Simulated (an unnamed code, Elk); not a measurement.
# How settings move the results for Hf

```
CELL_PARAMETERS angstrom
0.00000 2.22000 2.22000
2.22000 0.00000 2.22000
2.22000 2.22000 0.00000
ATOMIC_POSITIONS crystal
Hf 0.00000 0.00000 0.00000
```

The conventional cell has a = 4.440 Å, b = 4.440 Å, c = 4.440 Å, α = 90.00°, β = 90.00°, γ = 90.00°. Hf (atom 1) has 12 Hf at 3.14 Å as nearest neighbours.

The cell is COD entry 1534929, as deposited and not checked against the literature; nothing was relaxed.

Spin–orbit coupling is left out, though it moves levels of the heavy atoms by tenths of an eV or more.

Sphere radii of the base run: Hf 2.74 bohr.

Theory: DFT, PBE, all-electron APW+lo, Dirac cores, scalar-relativistic bands (Elk 11.2.3 with local patches).

Sampling and basis: a Γ-centred 13×13×13 k mesh, Fermi–Dirac smearing of 0.0272 eV, R·Kmax = 8 on the mean sphere radius, lmax = 10, no spin polarisation; the unnamed code's LAPW agrees with Elk's plain run of this crystal in finding no gap (where the two part, Elk's levels and gaps are left out). One setting is then changed at a time.

```tsv
lmaxo	free energy less the base's (meV/atom)	Hf 1s below the Fermi level (eV)	charge in the sphere of Hf (e)	loops	basis size at Γ
7 (base)	0.0	65196.96	70.325	16	93
5	-1.1	65196.96	70.324	16	93
9	-0.1	65196.96	70.325	17	93
```

Wall-clock: unnamed code, 25 s, on one thread (processor not recorded). The unnamed code was a development build.
